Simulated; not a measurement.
## Zone-centre phonons of MgSe at 50 GPa: input and output

Theory: DFT PBE, scalar-relativistic, plane waves, PAW.

Launched with:
```bash
dft run input.yaml --threads 1 --pin off --max-ram 1228MiB --backend cpu --events-out ev --progress --plain --runs-dir out
```

Input (bare energies are in eV):
```yaml
crystal:
  lattice:
    - [0.0, 2.5809756427, 2.5809756427]
    - [2.5809756427, 0.0, 2.5809756427]
    - [2.5809756427, 2.5809756427, 0.0]
  atoms:
    - { symbol: Mg, position: [0.0, 0.0, 0.0] }
    - { symbol: Se, position: [0.25, 0.25, 0.25] }
basis:
  ecutwfc: 420
kpoints:
  mp_grid: { grid: [8, 8, 8] }
hamiltonian:
  xc: pbe
scf:
  occupations: { method: fixed }
output:
  eigenvalues: true
phonons:
  method: dfpt
  dielectric: true
  rigid_motions: translations
  eigenvectors: true
```

Results section of the output:
```
--- Phonons (Γ-DFPT): 2 representative perturbations + reference, on 95 of 512 k-points (Σ response iterations 6) ---
  k mesh reduced under 4 symmetry operations, with k and −k counted as one. Each operation leaves every solved perturbation unchanged. A smaller set is not considered because the run solves the response ...
  ASR residual: 2.876e-5 → 0.000e0 eV/Å²; symmetrization residual: 7.616e-7 eV/Å²
  ASR residual per site (eV/Å²): 2.88e-5 9.83e-6
  Γ frequencies (cm⁻¹): 0.00 0.00 0.00 477.91 477.91 477.91
  ε∞ (high-frequency dielectric tensor):
        5.053478     0.000000    -0.000000
        0.000000     5.053478     0.000000
       -0.000000     0.000000     5.053478
  ε⁰ (static dielectric tensor: ions relaxed, cell fixed):
        5.923486     0.000000    -0.000000
        0.000000     5.923486     0.000000
       -0.000000     0.000000     5.923486
  ε⁰ − ε∞ (ionic part):
        0.870008     0.000000     0.000000
        0.000000     0.870008     0.000000
        0.000000     0.000000     0.870008
  softest optical mode at Γ: 477.91 cm⁻¹; the repairs (sum rule, projections) moved no ω² at Γ by more than (0.61 cm⁻¹)²
  Born effective charges Z* (e; rows j = field, columns β = displacement):
    site 0:
         1.60646    0.00000   -0.00000
         0.00000    1.60646    0.00000
         0.00000    0.00000    1.60646
    site 1:
        -1.60646   -0.00000    0.00000
        -0.00000   -1.60646   -0.00000
        -0.00000   -0.00000   -1.60646
  Z* charge neutrality: 5.189e-5 e pre-enforcement
  solved inside a basis spanned on kpoints, on 8×8×8 k-points, its susceptibility summed on 12×12×12: ε∞ is read to err by 1.3e-2, Z* by 1.7e-2 e (field_mesh: kpoints solves on kpoints); Z* is corrected for ...
  optical modes at Γ without the LO–TO term, one row a degenerate level:
      ω (cm⁻¹) modes IR ((D/Å)²/amu)
        477.91      3             9.6108
  optical modes at Γ + LO–TO along q̂ = [1.0000, 0.0000, 0.0000]:
      ω (cm⁻¹) modes IR ((D/Å)²/amu)
        477.91      2             6.4072
        517.42      1             3.2036
  optical modes at Γ + LO–TO along q̂ = [0.0000, 1.0000, 0.0000]:
      ω (cm⁻¹) modes IR ((D/Å)²/amu)
        477.91      2             6.4072
        517.42      1             3.2036
  optical modes at Γ + LO–TO along q̂ = [0.0000, 0.0000, 1.0000]:
      ω (cm⁻¹) modes IR ((D/Å)²/amu)
        477.91      2             6.4072
        517.42      1             3.2036
```

The run took 100 s on 1 thread of Arm Neoverse N1, on a shared host, peak memory 0.59 GiB.

Other phases may be more stable at this pressure.

This zinc-blende form isn't the usual stable structure of the compound at low pressure.